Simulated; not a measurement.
# ScAl: how the settings move a single-point run

Question: which choices in the input matter for ScAl?

Program: an electronic-structure code. Level of theory: reference: DFT, r2SCAN, all-electron LAPW, scalar-relativistic. These are calculated values, not measurements.

## (1) The structure to begin with

Symmetry: Cmcm, No. 63, orthorhombic system. The conventional cell has a = 4.268 Å, b = 10.359 Å, c = 3.720 Å, α = 90.00°, β = 90.00°, γ = 90.00°. Sc (site symmetry m2m) is surrounded by 7 Al at 2.88 to 3.12 Å. Al (site symmetry m2m) is surrounded by 2 Al at 2.55 Å and 5 Sc at 2.88 to 2.90 Å.

As a file:

```
Sc Al
1.0
     2.13416   -5.17926    0.00000
     2.13416    5.17926    0.00000
     0.00000    0.00000    3.72032
Sc Al
2 2
Direct
  0.86468 0.13532 0.75000
  0.13532 0.86468 0.25000
  0.58451 0.41550 0.75000
  0.41550 0.58451 0.25000
```

## (2) Reference

File input.yaml:

```yaml
crystal:
  lattice:
    - [2.1341602942, -5.1792613963, 0.0]
    - [2.1341602942, 5.1792613963, 0.0]
    - [0.0, 0.0, 3.7203223465]
  atoms:
    - { symbol: Sc, position: [0.864681, 0.135319, 0.75] }
    - { symbol: Sc, position: [0.135319, 0.864681, 0.25] }
    - { symbol: Al, position: [0.584505, 0.415495, 0.75] }
    - { symbol: Al, position: [0.415495, 0.584505, 0.25] }
kpoints:
  mp_grid: { grid: [10, 10, 11] }
scf:
  occupations: { method: fermi_dirac, width: 0.05 }
hamiltonian:
  xc: r2scan
  pseudopotentials: { kind: all_electron, lapw: { basis_error: 0.001 } }
output:
  forces: true
  stress: true
  eigenvalues: true
```

Run with:

```
$ dft run input.yaml --threads 1 --pin off --max-ram 4096MiB --backend cpu --events-out ev --progress --plain --runs-dir out
```

The main lines of its log:

```text
[...]
Basis set: ecut = 186.52503269928619 eV, 491 PW (Γ), FFT grids on a1+a2, a2, a3, exchange–correlation at level 3
[...]
k-points: 186 of 1100
[...]
SCF iter   1: F=—  HF=-54824.420796 eV  |F-HF|=—  |Δ(HF+E_count)|=         —  Δρ=2.25e-2  dr2=1.11e0  dr2_τ=9.57e-2  ethr=2.51e-3  ⟨swp⟩=2.0  Hψ=35151  notcnv=0
preconditioner: auto → Kerker (q_TF=auto, 2.458 Å⁻¹)  [metal: Δε(μ)=0.005 eV  Ē_g=4.956 eV  σ=0.050 eV  W_gap=0.02  n_scr=26 (ndim 8)  ℏωp=14.2 eV  f_vac=0.000  D(μ)=2.51/eV (n_scr^D=24)]
SCF iter   2: F=—  HF=-54824.193114 eV  |F-HF|=—  |Δ(HF+E_count)|=   2.28e-1  Δρ=1.07e-2  dr2=2.70e-1  dr2_τ=5.32e-2  ethr=2.51e-3  ⟨swp⟩=3.0  Hψ=17001  notcnv=0  defer=1
[...]
SCF iter   8: F=—  HF=-54824.258253 eV  |F-HF|=—  |Δ(HF+E_count)|=   1.04e-6  Δρ=1.95e-5  dr2=5.53e-7  dr2_τ=7.84e-8  ethr=1.09e-8  ⟨swp⟩=3.0  Hψ=15813  notcnv=0
SCF iter   9: F=-54824.258253 eV  HF=-54824.258253 eV  |F-HF|=2.34e-8  |Δ(HF+E_count)|=   1.26e-7  Δρ=6.17e-6  dr2=6.11e-8  dr2_τ=9.83e-9  ethr=1.26e-9  ⟨swp⟩=3.0  Hψ=16023  notcnv=0
[...]
SCF converged after 9 iterations
Free energy (F): -54824.258253 eV
[...]
E sigma→0 (E₀):  -54824.246330 eV
[...]
Fermi energy:    9.169642 eV
[...]
  P = ⅓ Tr σ = 2.7103 GPa (27.103 kbar)
[...]
```

Run time: 67 s. Hardware: 1 thread of Arm Neoverse V2, shared host; peak memory 0.86 GiB.

## (3) Changed: dispersion d3bjatm

input.yaml: that of step 2 with these lines changed.

```diff
@@ -17,2 +17,3 @@
   pseudopotentials: { kind: all_electron, lapw: { basis_error: 0.001 } }
+  dispersion: d3bjatm
 output:
```

Run with:

```
$ dft run input.yaml --threads 1 --pin off --max-ram 4096MiB --backend cpu --events-out ev --progress --plain --runs-dir out
```

Output (excerpt; [...] marks lines left out):

```text
LAPW: plane waves up to 6.997 Å⁻¹, error target 1.0e-3 eV per atom; small_component_spin mean_spin; Al in spheres of 1.277 Å, 11 of its electrons in bands, Dirac shells []; Sc in spheres of 1.549 Å, 11 of its electrons in bands, Dirac shells []
[...]
Pseudopotentials: kind: all_electron
Pseudopotential: Sc, LAPW, valence charge 11, Koelling and Harmon's equation, gaussian nucleus
Pseudopotential: Al, LAPW, valence charge 11, Koelling and Harmon's equation, gaussian nucleus
Functional definition: r2SCAN
[...]
Crystal: 4 atoms, lattice volume = 82.244 Å³
Basis set: ecut = 186.52503269928619 eV, 491 PW (Γ), FFT grids on a1+a2, a2, a3, exchange–correlation at level 3
Bands: 27, of which v1, the nominal top of the filled ones, is band 22 counted from 1 (21 counted from 0)
Symmetry: 8 space group operations
Space group: Cmcm (ITA 63), of the structure as read, at distance tolerance 4.3e-5 Å
k-points: 186 of 1100
[...]
SCF iter   1: F=—  HF=-54825.015164 eV  |F-HF|=—  |Δ(HF+E_count)|=         —  Δρ=2.25e-2  dr2=1.11e0  dr2_τ=9.57e-2  ethr=2.51e-3  ⟨swp⟩=2.0  Hψ=35151  notcnv=0
[...]
the basis was enlarged: its passes take 4.8 MiB over the memory plan, 1 of 1 planned eigensolver slots
[...]
SCF iter   9: F=-54824.852621 eV  HF=-54824.852621 eV  |F-HF|=2.34e-8  |Δ(HF+E_count)|=   1.26e-7  Δρ=6.17e-6  dr2=6.11e-8  dr2_τ=9.83e-9  ethr=1.26e-9  ⟨swp⟩=3.0  Hψ=16023  notcnv=0
[...]
SCF converged after 9 iterations
Free energy (F): -54824.852621 eV
[...]
E sigma→0 (E₀):  -54824.840698 eV
Entropy (-TS):   -0.023847 eV (-5.962 meV/atom)
Fermi energy:    9.169642 eV
[...]
--- Forces (eV/Å), atoms counted from 1 ---
  atom   1  Sc     0.00000000     0.05013017     0.00000000
  atom   2  Sc    -0.00000000    -0.05013017    -0.00000000
  atom   3  Al    -0.00000000    -0.04088195     0.00000000
  atom   4  Al     0.00000000     0.04088195    -0.00000000
[...]
--- Stress (GPa, compression-positive) ---
        1.025575      -0.000000      -0.000000
       -0.000000       2.089906       0.000000
       -0.000000       0.000000       1.975819
  P = ⅓ Tr σ = 1.6971 GPa (16.971 kbar)
--- Band table (eV; the first three rows and the last of 186) ---
  k-point 0: bands = ["-96.4298", "-96.4248", "-56.1472", "-56.1242", "-56.1149", "-56.0952", "-56.0947", "-56.0903", "-42.3265", "-42.3042", "-20.0343", "-19.9800", "-19.9655", "-19.9327", "-19.8815", "-19.8719", "0.6973", "5.5141", "7.1510", "8.3247", "8.8324", "9.5822", "10.1910", [...]
[...]
```

Wall time 70 s (1 thread of Arm Neoverse V2, shared host); peak memory 0.87 GiB.

The energy moves by -148.6 meV/atom, nearly all of it the dispersion term itself (-148.6 meV/atom); that offset belongs to the model and is no gain or loss of stability; the pressure goes from 2.7 to 1.7 GPa.

## (4) Side by side

| run | ending | energy change | pressure (GPa) | gap (eV) | force (eV/Å) | cycles | time |
| --- | --- | --- | --- | --- | --- | --- | --- |
| reference | converged | 0 | 2.7 | 0.00 | 0.05 | 9 | 67 s |
| 1: dispersion d3bjatm | converged | -148.6 meV/atom (offset of the dispersion model) | 1.7 | 0.00 | 0.05 | 9 | 70 s |

Residual by cycle in the longest SCF loop of each run; runs are numbered as in the table. The quantity is the density residual dr2, in eV.

```
cycle  reference    run 1
    1       1.11     1.11
    2       0.27     0.27
    3      0.166    0.166
    4    0.00316  0.00316
    5     7.8e-4   7.8e-4
    6     3.0e-5   3.0e-5
    7     4.8e-6   4.8e-6
    8     5.5e-7   5.5e-7
    9     6.1e-8   6.1e-8
```

**Reading.** The energy moves by -148.6 meV/atom, nearly all of it the dispersion term itself (-148.6 meV/atom); that offset belongs to the model and is no gain or loss of stability; the pressure goes from 2.7 to 1.7 GPa.
